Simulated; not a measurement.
The system is Br.

```
CELL_PARAMETERS angstrom
3.36325 -2.32255 0.00000
3.36325 2.32255 0.00000
0.00000 0.00000 8.70230
ATOMIC_POSITIONS crystal
Br 0.36510 0.63490 0.39010
Br 0.13490 0.86510 0.89010
Br 0.63490 0.36510 0.60990
Br 0.86510 0.13490 0.10990
```

Base run:

| Property | Result |
| --- | --- |
| Program | unnamed code |
| Functional | LDA |
| Potentials or basis | all-electron LAPW, scalar-relativistic |
| Cutoff | 319 eV |
| Density cutoff | 1276 eV |
| Basis error allowed | 0.002 eV/atom |
| k mesh | 7 × 7 × 3 |
| Occupations | fermi-dirac, width 0.05 eV |
| Spin | no spin polarisation |

Its results: band gap on the k mesh 1.76 eV, indirect (least direct gap 1.78 eV); pressure -1.2 GPa; largest force 0.694 eV/Å.

The run is repeated on the same cell with these changes: functional from LDA to r2SCAN. What comes out?

Band gap on the k mesh 2.23 eV, indirect (least direct gap 2.25 eV); pressure 0.7 GPa; largest force 0.593 eV/Å.

r2SCAN gives the wider gap, since meta-GGAs in the generalised Kohn-Sham scheme recover part of the derivative discontinuity.

A k mesh can miss the band edges.

Not every run made on this cell is shown here.

Wall time of the runs with 4 atoms in the input: LDA band structure, 51 s; r2SCAN band structure, 55 s. They ran on 2 threads of Arm Neoverse V2. Each time covers all that its run computed. The hosts were shared with other jobs. The program was a development build.
